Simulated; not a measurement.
A plane-wave DFT run (scalar-relativistic PAW potentials unless the input names others): input and command.

```yaml
crystal:
  lattice:
    - [1.8048137541, -1.8048137541, 0.0]
    - [1.8048137541, 0.0, -1.8048137541]
    - [7.7606991426, 6.6778108902, 7.2192550164]
  atoms:
    - { symbol: B, position: [0.88126, 0.0, 0.3958] }
    - { symbol: B, position: [0.2645933333, 0.3333333333, 0.2291333333] }
    - { symbol: B, position: [0.4979266667, 0.6666666667, 0.5624666667] }
    - { symbol: B, position: [0.73126, 1.0, 0.8958] }
    - { symbol: B, position: [0.1145933333, 0.3333333333, 0.7291333333] }
    - { symbol: B, position: [0.6479266667, 0.6666666667, 0.0624666667] }
    - { symbol: "N", position: [0.5354266667, 0.6666666667, 0.4374666667] }
    - { symbol: "N", position: [-0.08124, 0.0, 0.2708] }
    - { symbol: "N", position: [0.1520933333, 0.3333333333, 0.6041333333] }
    - { symbol: "N", position: [0.3854266667, 0.6666666667, 0.9374666667] }
    - { symbol: "N", position: [-0.23124, 0.0, 0.7708] }
    - { symbol: "N", position: [0.3020933333, 0.3333333333, 0.1041333333] }
basis:
  ecutwfc: 500
kpoints:
  mp_grid: { grid: [10, 10, 2] }
hamiltonian:
  xc: r2scan
scf:
  occupations: { method: gaussian, width: 0.05 }
  max_iter: 2
output:
  forces: true
  eigenvalues: true
  stress: true
```

```bash
dft run input.yaml --threads 2 --pin off --max-ram 5120MiB --backend cpu --events-out ev --progress --plain --runs-dir out
```

Abridged log:
```
Pseudopotentials: kind: paw
Pseudopotential: B, paw, valence charge 3, recommended cutoff 500 eV (meta_gga)
Pseudopotential: N, paw, valence charge 5, recommended cutoff 500 eV (meta_gga)
Functional definition: r2SCAN
Crystal: 12 atoms, lattice volume = 70.547 Å³
Basis set: ecut = 500 eV, 1809 PW (Γ), exchange–correlation on 80×80×384 points (64 copies of the dense FFT grid, shifted against one another)
Bands: 36, of which v1, the nominal top of the filled ones, is band 24 counted from 1 (23 counted from 0)
Symmetry: 1 space group operations
Space group: P1 (ITA 1), of the structure as read, at distance tolerance 4.1e-5 Å
k-points: 104 of 200 (time reversal used)
Initial density: superposition of atomic densities (neutral atoms: chi_scale 0, normalization atom), corrected by the library's trained network
Initial wavefunctions: pseudopotential atomic-orbital guess
Functional: x = r2scan, c = r2scan; τ floored in thin density (d = 2e-4 eV/Å³)
SCF iter   1: F=—  HF=-3261.772622 eV  |F-HF|=—  |Δ(HF+E_count)|=         —  Δρ=1.24e-2  dr2=1.05e-1  dr2_τ=1.94e0  ethr=1.77e-3  ⟨swp⟩=10.2  Hψ=40918  notcnv=0
SCF iter   2: F=—  HF=-3262.322476 eV  |F-HF|=—  |Δ(HF+E_count)|=   5.50e-1  Δρ=7.13e-3  dr2=3.14e-2  dr2_τ=2.12e-3  ethr=2.20e-4  ⟨swp⟩=10.7  Hψ=28956  notcnv=0
```

Problem. Find the fault.

Solution. The fault is too few SCF iterations (scf.max_iter: not typed → 2, the first being the value of the sound run). Setting it back cures it. The log, from which this was withheld above, says: «Error: did not converge after 2 iterations: dr2 = 3.14e-2 (threshold 1.00e-7), under the density mixer `msr1`, which `scf.mixing.algorithm: auto` chose by the deck's other keys (type `scf.mixing.algorithm: msr1` to keep it); raise `scf.max_iter`, which need not help a stalled SCF, or adjust the mixing (`scf.mixing`) or, under a smearing, its width (`scf.occupations.width` …» The run stopped without converging. A reference run from the same start on usual settings converged with pressure 0.51 GPa, largest force 3.650 eV/Å, gap on the mesh 3.37 eV.

It took 24 s on 2 threads of Arm Neoverse V2, with other jobs on the host, peak memory 0.55 GiB.